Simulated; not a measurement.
**NbCl4: a listed cell, distorted in several ways**

Aim: see how energy, forces, stress and gap of NbCl4 answer to further strains and shifts, swapped elements, other functionals. Nothing is relaxed unless a step says so.

Method: DFT PBE+D3(BJ), scalar-relativistic, plane waves, PAW.

1 further run of the same task is left out (set aside as unsound or not needed).

## Step 1: The system as given

It takes space group C2/m (No. 12, monoclinic). Conventional cell: a = 11.823 Å, b = 6.823 Å, c = 8.140 Å, α = 90.00°, β = 131.56°, γ = 90.00°. Nb (site symmetry 2) has 6 Cl at 2.29 to 2.42 Å as nearest neighbours. Cl (site symmetry m) is surrounded by 2 Nb at 2.41 Å. Cl (site symmetry 1) is surrounded by 1 Nb at 2.29 Å. Cl (site symmetry m) is surrounded by 2 Nb at 2.42 Å.

Coordinates:

```
CELL_PARAMETERS angstrom
5.91162 -3.41150 0.00000
5.91162 3.41150 0.00000
-5.39999 0.00000 6.09095
ATOMIC_POSITIONS crystal
Nb 0.77802 0.22198 0.00000
Nb 0.22198 0.77802 0.00000
Cl 0.66734 0.66734 0.14286
Cl 0.33266 0.33266 0.85714
Cl 0.77931 0.26673 0.30194
Cl 0.73327 0.22069 0.69806
Cl 0.22069 0.73327 0.69806
Cl 0.26673 0.77931 0.30194
Cl 0.21320 0.21320 0.18507
Cl 0.78680 0.78680 0.81493
```

The structure comes from the Crystallography Open Database.

## Step 2: A change within a subgroup

Against the listed cell: strain xx, yy, zz, yz, xz, xy = +0.3, +3.6, +10.9, +1.2, +3.2, +4.3 %; atoms moved by 0.03 Å root mean square, at most 0.05 Å.

Input file input.yaml:

```yaml
crystal:
  lattice:
    - [5.7797723571, -3.2761619795, 0.146961014]
    - [6.0757540971, 3.7890545205, 0.226653654]
    - [-5.2222604736, -0.1631093719, 6.5849554922]
  atoms:
    - { symbol: Nb, position: [0.7806814772, 0.2204732228, 0.0005844736] }
    - { symbol: Nb, position: [0.2212413733, 0.7749099824, -0.0031669933] }
    - { symbol: Cl, position: [0.6619842625, 0.6698810821, 0.1433508922] }
    - { symbol: Cl, position: [0.3344827466, 0.3299803283, 0.8591167029] }
    - { symbol: Cl, position: [0.7752110951, 0.2701908195, 0.301306273] }
    - { symbol: Cl, position: [0.7324641317, 0.2197903313, 0.6910298988] }
    - { symbol: Cl, position: [0.222656997, 0.7311654742, 0.7021890763] }
    - { symbol: Cl, position: [0.2690898223, 0.7841819137, 0.3034143183] }
    - { symbol: Cl, position: [0.2129574428, 0.2146223996, 0.1875523711] }
    - { symbol: Cl, position: [0.789228306, 0.7848021005, 0.8146197036] }
basis:
  ecutwfc: 420
kpoints:
  mp_grid: { grid: [6, 6, 6] }
hamiltonian:
  xc: pbe
  dispersion: d3bj
scf:
  occupations: { method: gaussian, width: 0.02 }
output:
  forces: true
  stress: true
  eigenvalues: true
  populations: true
```

The run is started by

```bash
$ dft run input.yaml --threads 2 --pin off --max-ram 3584MiB --backend cpu --events-out ev --progress --plain --runs-dir out
```

Standard output, shortened:

```text
Warning: RAYON_NUM_THREADS=2 ignored (pool sized by the plan → 2); use --threads N
[...]
Pseudopotentials: kind: paw
Pseudopotential: Nb, paw, valence charge 13, recommended cutoff 420 eV (normal), Nb.paw
Pseudopotential: Cl, paw, valence charge 7, recommended cutoff 420 eV (normal), Cl.paw
Functional definition: PBE
[...]
Crystal: 10 atoms, lattice volume = 282.138 Å³
Basis set: ecut = 420 eV, 5489 PW (Γ), exchange–correlation on 90×96×120 points (8 copies of the dense FFT grid, shifted against one another)
Bands: 51, of which v1, the nominal top of the filled ones, is band 41 counted from 1 (40 counted from 0)
Symmetry: 1 space group operations
Space group: P1 (ITA 1), of the structure as read, at distance tolerance 6.6e-5 Å
k-points: 112 of 216 (time reversal used)
[...]
SCF iter   1: F=—  HF=-17754.593233 eV  |F-HF|=—  |Δ(HF+E_count)|=         —  Δρ=3.05e-3  dr2=2.59e-2  ethr=1.77e-3  ⟨swp⟩=8.0  Hψ=22786  notcnv=0  defer=6
[...]
SCF iter   9: F=-17754.592848 eV  HF=-17754.592848 eV  |F-HF|=6.52e-9  |Δ(HF+E_count)|=   1.54e-7  Δρ=1.86e-6  dr2=1.76e-8  ethr=1.22e-10  ⟨swp⟩=10.4  Hψ=20406  notcnv=0
[...]
SCF converged after 9 iterations
Free energy (F): -17754.592848 eV
[...]
E sigma→0 (E₀):  -17754.592848 eV
Fermi energy:    3.496428 eV
[...]
--- Forces (eV/Å), atoms counted from 1 ---
  atom   1  Nb    -0.03633164    -0.49348142    -0.38362902
  atom   2  Nb    -0.00110838     0.68252365     0.57630832
  atom   3  Cl     0.68555516    -1.08575908    -0.14777918
  atom   4  Cl    -0.46817624     0.76940075     0.10179220
  atom   5  Cl     0.35357541    -0.04276133    -1.07317447
  atom   6  Cl    -0.52399295    -0.32068344     1.38142326
  atom   7  Cl    -0.04172943    -0.02437464     0.65519451
  atom   8  Cl     0.11206129     0.35355037    -0.97933021
[...]
--- Stress (GPa, compression-positive) ---
       -1.436656      -3.313417       0.730722
       -3.313417      -3.305966      -1.398370
        0.730722      -1.398370      -7.205074
  P = ⅓ Tr σ = -3.9826 GPa (-39.826 kbar)
--- Band table (eV; the first three rows and the last of 112) ---
[...]
--- Löwdin populations: 10 sites ---
  site symbol       q [e]
     0     Nb     12.0943
     1     Nb     12.1121
     2     Cl      7.1575
     3     Cl      7.1603
     4     Cl      7.1867
     5     Cl      7.2462
     6     Cl      7.1621
     7     Cl      7.2215
     8     Cl      7.1335
     9     Cl      7.1265
  spilling = 0.004872 (of n_electrons = 82.000000)
```

It took 2.7 min on 2 threads of Arm Neoverse N1, shared host; peak memory 1.2 GiB.

By site:

```tsv
atom	Löwdin electrons
Nb1	12.09
Nb2	12.11
Cl3	7.16
Cl4	7.16
Cl5	7.19
Cl6	7.25
Cl7	7.16
Cl8	7.22
Cl9	7.13
Cl10	7.13
```

The Löwdin counts miss 0.40 of the 82 electrons, which the atomic orbitals do not span, so they are no charges.

Sizes of the forces (eV/Å): Nb1 0.63, Nb2 0.89, Cl3 1.29, Cl4 0.91, Cl5 1.13, Cl6 1.51, Cl7 0.66, Cl8 1.05, Cl9 1.48, Cl10 1.42.

## Step 3: Functional and cell changed: PBEsol

Against the listed cell: strain xx, yy, zz, yz, xz, xy = +0.7, +0.7, +0.7, +0.0, +0.0, +0.0 %.

Input file input.yaml:

```yaml
crystal:
  lattice:
    - [5.9511141438, -3.43428882, 0.0]
    - [5.9511141438, 3.43428882, 0.0]
    - [-5.4360644867, 0.0, 6.1316382652]
  atoms:
    - { symbol: Nb, position: [0.77802, 0.22198, 0.0] }
    - { symbol: Nb, position: [0.22198, 0.77802, 0.0] }
    - { symbol: Cl, position: [0.66734, 0.66734, 0.14286] }
    - { symbol: Cl, position: [0.33266, 0.33266, 0.85714] }
    - { symbol: Cl, position: [0.77931, 0.26673, 0.30194] }
    - { symbol: Cl, position: [0.73327, 0.22069, 0.69806] }
    - { symbol: Cl, position: [0.22069, 0.73327, 0.69806] }
    - { symbol: Cl, position: [0.26673, 0.77931, 0.30194] }
    - { symbol: Cl, position: [0.2132, 0.2132, 0.18507] }
    - { symbol: Cl, position: [0.7868, 0.7868, 0.81493] }
basis:
  ecutwfc: 420
kpoints:
  mp_grid: { grid: [6, 6, 6] }
hamiltonian:
  xc: pbesol
scf:
  occupations: { method: gaussian, width: 0.02 }
output:
  forces: true
  stress: true
  eigenvalues: true
  populations: true
```

The run is started by

```bash
$ dft run input.yaml --threads 2 --pin off --max-ram 3584MiB --backend cpu --events-out ev --progress --plain --runs-dir out
```

Standard output, shortened:

```text
Warning: RAYON_NUM_THREADS=2 ignored (pool sized by the plan → 2); use --threads N
[...]
Pseudopotentials: kind: paw
Pseudopotential: Nb, paw, valence charge 13, recommended cutoff 420 eV (normal), Nb.paw
Pseudopotential: Cl, paw, valence charge 7, recommended cutoff 420 eV (normal), Cl.paw
Functional definition: PBEsol
[...]
Crystal: 10 atoms, lattice volume = 250.635 Å³
Basis set: ecut = 420 eV, 4921 PW (Γ), exchange–correlation on 96×96×120 points (8 copies of the dense FFT grid, shifted against one another)
Bands: 51, of which v1, the nominal top of the filled ones, is band 41 counted from 1 (40 counted from 0)
Symmetry: 4 space group operations
Space group: C2/m (ITA 12), of the structure as read, at distance tolerance 6.3e-5 Å
k-points: 68 of 216
[...]
SCF iter   1: F=—  HF=-17490.154280 eV  |F-HF|=—  |Δ(HF+E_count)|=         —  Δρ=5.94e-3  dr2=1.49e-1  ethr=1.77e-3  ⟨swp⟩=7.7  Hψ=13964  notcnv=0  defer=1
[...]
  atom   2  Nb    -0.00000000     0.92129890     0.00000000
  atom   3  Cl     1.02925271    -0.00000000     0.80688444
  atom   4  Cl    -1.02925271     0.00000000    -0.80688444
  atom   5  Cl     0.04292047    -0.08880307    -0.02460223
  atom   6  Cl    -0.04292047    -0.08880307     0.02460223
  atom   7  Cl    -0.04292047     0.08880307     0.02460223
  atom   8  Cl     0.04292047     0.08880307    -0.02460223
[...]
--- Stress (GPa, compression-positive) ---
        1.352687       0.000000       0.957156
        0.000000       0.730491      -0.000000
        0.957156      -0.000000       0.935876
  P = ⅓ Tr σ = 1.0064 GPa (10.064 kbar)
--- Band table (eV; the first three rows and the last of 68) ---
[...]
--- Löwdin populations: 10 sites ---
  site symbol       q [e]
     0     Nb     12.2379
     1     Nb     12.2379
     2     Cl      7.1208
     3     Cl      7.1208
     4     Cl      7.1783
     5     Cl      7.1783
     6     Cl      7.1783
     7     Cl      7.1783
     8     Cl      7.0711
     9     Cl      7.0711
  spilling = 0.005210 (of n_electrons = 82.000000)
```

Run time: 63 s. Hardware: 2 threads of Arm Neoverse N1, shared host; peak memory 0.89 GiB.

Per atom:

```tsv
atom	Löwdin electrons
Nb1	12.24
Nb2	12.24
Cl3	7.12
Cl4	7.12
Cl5	7.18
Cl6	7.18
Cl7	7.18
Cl8	7.18
Cl9	7.07
Cl10	7.07
```

The Löwdin counts miss 0.43 of the 82 electrons, which the atomic orbitals do not span, so they are no charges.

## Step 4: Changing settings: xc_grid 3, occupations.method methfessel_paxton, occupations.width 0.3

input.yaml: that of step 3 with these lines changed.

```diff
@@ -18,2 +18,3 @@
   ecutwfc: 420
+  xc_grid: 3
 kpoints:
@@ -23,7 +24,6 @@
 scf:
-  occupations: { method: gaussian, width: 0.02 }
+  occupations: { method: methfessel_paxton, width: 0.3 }
 output:
   forces: true
+  eigenvalues: true
   stress: true
-  eigenvalues: true
-  populations: true
```

The run is started by

```bash
$ dft run input.yaml --threads 2 --pin off --max-ram 3584MiB --backend cpu --events-out ev --progress --plain --runs-dir out
```

Standard output:

```text
Warning: RAYON_NUM_THREADS=2 ignored (pool sized by the plan → 2); use --threads N
Engine: dft, aarch64-unknown-linux-gnu
Pseudopotentials: kind: paw
Pseudopotential: Nb, paw, valence charge 13, recommended cutoff 420 eV (normal), Nb.paw
Pseudopotential: Cl, paw, valence charge 7, recommended cutoff 420 eV (normal), Cl.paw
Functional definition: PBEsol
  exchange = pbesol_x
  correlation = pbesol_c
Crystal: 10 atoms, lattice volume = 250.635 Å³
Basis set: ecut = 420 eV, 4921 PW (Γ), exchange–correlation on 144×144×180 points (27 copies of the dense FFT grid, shifted against one another)
Bands: 51, of which v1, the nominal top of the filled ones, is band 41 counted from 1 (40 counted from 0)
Symmetry: 4 space group operations
Space group: C2/m (ITA 12), of the structure as read, at distance tolerance 6.3e-5 Å
k-points: 68 of 216
Non-local potential: Nb, projectors of the file, l = 0: 3, l = 1: 2, l = 2: 2, l = 3: 1
Non-local potential: Cl, projectors of the file, l = 0: 2, l = 1: 2, l = 2: 2
PAW form: soft (Blöchl's): semilocal exchange-correlation on the pseudo side does not see the compensation charge
PAW frozen core: Nb, regenerated for the run's functional, and the local potential with it (the file was generated under x = pbe(κ = 0.804, μ = 0.2195149727645171), c = pbe(β = 0.06672455060314922))
PAW frozen core: Cl, regenerated for the run's functional, and the local potential with it (the file was generated under x = pbe(κ = 0.804, μ = 0.2195149727645171), c = pbe(β = 0.06672455060314922))
PAW one-centre angular grid: Nb, 590 points (default); XC on 64 Gauss nodes
PAW one-centre angular grid: Cl, 110 points (default); XC on 64 Gauss nodes
Initial density: superposition of atomic densities (neutral atoms: chi_scale 0, normalization atom), corrected by the library's trained network
Initial wavefunctions: pseudopotential atomic-orbital guess
Functional: x = pbesol(κ = 0.804, μ = 0.12345679012345678), c = pbesol(β = 0.046)
SCF iter   1: F=—  HF=-17490.150210 eV  |F-HF|=—  |Δ(HF+E_count)|=         —  Δρ=5.94e-3  dr2=1.53e-1  ethr=1.77e-3  ⟨swp⟩=6.5  Hψ=13251  notcnv=0
preconditioner: auto → Resta (q_TF=auto, 2.265 Å⁻¹)  ε∞=5.4  [insulator: Δε(μ)=0.841 eV  Ē_g=9.099 eV  σ=0.300 eV  W_gap=1.06  n_scr=48 (ndim 8)  ℏωp=19.1 eV  f_vac=0.073  D(μ)=-0.38/eV (n_scr^D=0)  ε∞_Penn≈5.4]
SCF iter   2: F=—  HF=-17490.126098 eV  |F-HF|=—  |Δ(HF+E_count)|=   2.41e-2  S|Δr|=    0.00e0  Δρ=2.48e-3  dr2=1.25e-2  ethr=1.86e-4  ⟨swp⟩=2.2  Hψ=5949  notcnv=0
SCF iter   3: F=—  HF=-17490.125028 eV  |F-HF|=—  |Δ(HF+E_count)|=   1.07e-3  S|Δr|=    0.00e0  Δρ=1.27e-3  dr2=3.23e-3  ethr=1.53e-5  ⟨swp⟩=2.2  Hψ=3900  notcnv=0
automatic band count: iteration 3 solves 50 bands in place of 51: the levels show a gap, and the empty bands left out lie too high to hold charge; the band table lists the bands solved (type scf.n_extra_bands for more)
SCF iter   4: F=—  HF=-17490.125206 eV  |F-HF|=—  |Δ(HF+E_count)|=   1.78e-4  S|Δr|=    0.00e0  Δρ=2.13e-4  dr2=1.10e-4  ethr=3.94e-6  ⟨swp⟩=2.3  Hψ=5388  notcnv=0
SCF iter   5: F=—  HF=-17490.125298 eV  |F-HF|=—  |Δ(HF+E_count)|=   9.26e-5  S|Δr|=    0.00e0  Δρ=4.36e-5  dr2=7.90e-6  ethr=1.34e-7  ⟨swp⟩=2.0  Hψ=5100  notcnv=0
SCF iter   6: F=—  HF=-17490.125262 eV  |F-HF|=—  |Δ(HF+E_count)|=   3.60e-5  S|Δr|=    0.00e0  Δρ=1.60e-5  dr2=1.21e-6  ethr=9.64e-9  ⟨swp⟩=2.0  Hψ=5597  notcnv=0
SCF iter   7: F=—  HF=-17490.125263 eV  |F-HF|=—  |Δ(HF+E_count)|=   9.69e-7  S|Δr|=    0.00e0  Δρ=5.24e-6  dr2=1.31e-7  ethr=1.48e-9  ⟨swp⟩=2.0  Hψ=5100  notcnv=0
SCF iter   8: F=-17490.125264 eV  HF=-17490.125264 eV  |F-HF|=1.04e-8  |Δ(HF+E_count)|=   1.35e-7  S|Δr|=    0.00e0  Δρ=1.67e-6  dr2=1.14e-8  ethr=1.22e-10  ⟨swp⟩=4.9  Hψ=11826  notcnv=0
SCF 1 converged in 8 iterations: F = -17490.125264 eV  dr2 = 1.14e-8
SCF converged after 8 iterations
Stability not checked: this state was not tested for a lower state beside it, because cold or Methfessel-Paxton smearing, or corrected tetrahedra, fill the levels in a way that the test cannot read (fill_not_monotonic; see scf.lower_state_search)
Free energy (F): -17490.125264 eV
Harris-Foulkes:  -17490.125264 eV  (|F-HF|=1.04e-8)
Internal energy: -17490.159074 eV  (E = F + TS)
E sigma→0 (E₀):  -17490.133716 eV
Entropy (-TS):   0.033810 eV (3.381 meV/atom)
Fermi energy:    4.766825 eV
Step filling:    the computed levels leave a gap of 0.8072 eV = 2.7 smearing widths at the electron count; against every level under it full and every level over it empty, smearing changes F+E_penalty+E_count by +5.734 meV and its σ→0 estimate by -2.718 meV
--- Per-component energies (eV) ---
  E_band       = -652.637768
  E_kinetic    = 2071.468032
  E_local      = -5560.900018  (includes V_loc(G=0)·N_el)
  E_nonlocal   = 470.388951
  E_hartree    = 1974.891851
  E_xc         = -1193.012636
  E_vxc        = -1390.891388  (∫ρ·V_xc dr)
  E_paw        = -11167.394577  (= ΣΔE_a)
  E_vpaw       = -192.487195  (= ΣTr[D̂ρ^β])
  E_aug_tail   = 0.000765  (compensation charges beyond the density's cutoff)
  E_ewald      = -4086.606315
  E_core_change = 1.004875  (= ΣΔE_core)
  E_smearing   = 0.033810  (= −TS)
  E_closure    = -0.000000  (closes the sum)
  Σ components = -17490.125264   (vs F -17490.125264, Δ=0.00e0)
--- Forces (eV/Å), atoms counted from 1 ---
  atom   1  Nb     0.00000000    -0.93164935    -0.00000000
  atom   2  Nb    -0.00000000     0.93164935     0.00000000
  atom   3  Cl     1.03729249    -0.00000000     0.81254095
  atom   4  Cl    -1.03729249     0.00000000    -0.81254095
  atom   5  Cl     0.04647862    -0.08638475    -0.02928610
  atom   6  Cl    -0.04647862    -0.08638475     0.02928610
  atom   7  Cl    -0.04647862     0.08638475     0.02928610
  atom   8  Cl     0.04647862     0.08638475    -0.02928610
  atom   9  Cl    -0.23079882    -0.00000000    -0.18736959
  atom  10  Cl     0.23079882     0.00000000     0.18736959
  max |Σ_I F_I| component: 1.11e-16 eV/Å
--- Stress (GPa, compression-positive) ---
        1.344016       0.000000       0.974215
        0.000000       0.710827      -0.000000
        0.974215      -0.000000       0.918073
  P = ⅓ Tr σ = 0.9910 GPa (9.910 kbar)
--- Band table (eV; the first three rows and the last of 68) ---
  k-point 0: bands = ["-51.3088", "-51.2817", "-27.6712", "-27.6413", "-27.4836", "-27.3297", "-27.2662", "-27.1555", "-11.6307", "-11.1021", "-10.7893", "-10.6789", "-10.4034", "-10.2565", "-10.0730", "-9.8225", "-1.3135", "-1.2787", "-0.8875", "-0.6698", "-0.5520", "-0.3936", "-0.2160", "-0.1440", "-0.0827", "0.0677", "0.5636", "1.1496", "1.2656", "1.5383", "1.6569", "1.7777", "1.8770", "2.3261", "2.3475", "2.4025", "2.5635", "2.6820", "2.8415", "3.0494", "4.3445", "5.1824", "5.4693", "5.8387", "6.1926", "6.5912", "8.0201", "8.1242", "8.2167", "8.7648"]
  k-point 1: bands = ["-51.3088", "-51.2817", "-27.6712", "-27.6412", "-27.4836", "-27.3297", "-27.2662", "-27.1555", "-11.6151", "-11.1035", "-10.7920", "-10.6853", "-10.3946", "-10.2493", "-10.0971", "-9.8328", "-1.2932", "-1.2387", "-0.8632", "-0.5809", "-0.5427", "-0.4175", "-0.1400", "-0.1162", "-0.0581", "0.1307", "0.5741", "1.1481", "1.2817", "1.4589", "1.5940", "1.7494", "1.7756", "2.1804", "2.3411", "2.3995", "2.4462", "2.5625", "2.7937", "3.0540", "4.3516", "5.2281", "5.4785", "5.8949", "6.1807", "6.5982", "8.0213", "8.1202", "8.2037", "8.7492"]
  k-point 2: bands = ["-51.3088", "-51.2817", "-27.6712", "-27.6412", "-27.4836", "-27.3297", "-27.2662", "-27.1555", "-11.5820", "-11.1071", "-10.7975", "-10.6953", "-10.3804", "-10.2339", "-10.1451", "-9.8545", "-1.2655", "-1.1866", "-0.8179", "-0.4959", "-0.3727", "-0.3326", "-0.0641", "-0.0169", "0.0195", "0.2276", "0.5611", "1.1180", "1.3379", "1.3558", "1.3947", "1.5358", "1.7310", "1.7945", "2.2086", "2.2880", "2.4337", "2.4461", "2.6551", "3.0638", "4.3614", "5.3117", "5.4956", "5.9842", "6.1574", "6.6097", "8.0278", "8.1233", "8.1903", "8.7205"]
  k-point 67: bands = ["-51.3088", "-51.2817", "-27.6712", "-27.6412", "-27.4837", "-27.3298", "-27.2661", "-27.1555", "-11.5248", "-11.0936", "-10.8441", "-10.7274", "-10.3980", "-10.2011", "-10.1351", "-9.8920", "-1.3389", "-1.1554", "-0.8131", "-0.4340", "-0.2680", "-0.2151", "0.0215", "0.1293", "0.1798", "0.1886", "0.2123", "1.0853", "1.2046", "1.4024", "1.4174", "1.4318", "1.6652", "1.8034", "2.1589", "2.3007", "2.3132", "2.5511", "2.6942", "3.0471", "4.3649", "5.2906", "5.4595", "5.9779", "6.1367", "6.6241", "8.0085", "8.0615", "8.4278", "8.8990"]
```

It took 47 s on 2 threads of Arm Neoverse N1, shared host; peak memory 0.99 GiB.

```tsv
run	ending	energy change	pressure (GPa)	gap (eV)	force (eV/Å)	cycles	time
step 3	converged	0	1.0	0.82	1.31	8	63 s
variant	converged	-0.3 meV/atom (σ→0)	1.0	0.81	1.32	8	47 s
```

Changing the numerical grids and smearing hardly moves the energy: -0.3 meV/atom.

(Part 1 of 2 ends here.)
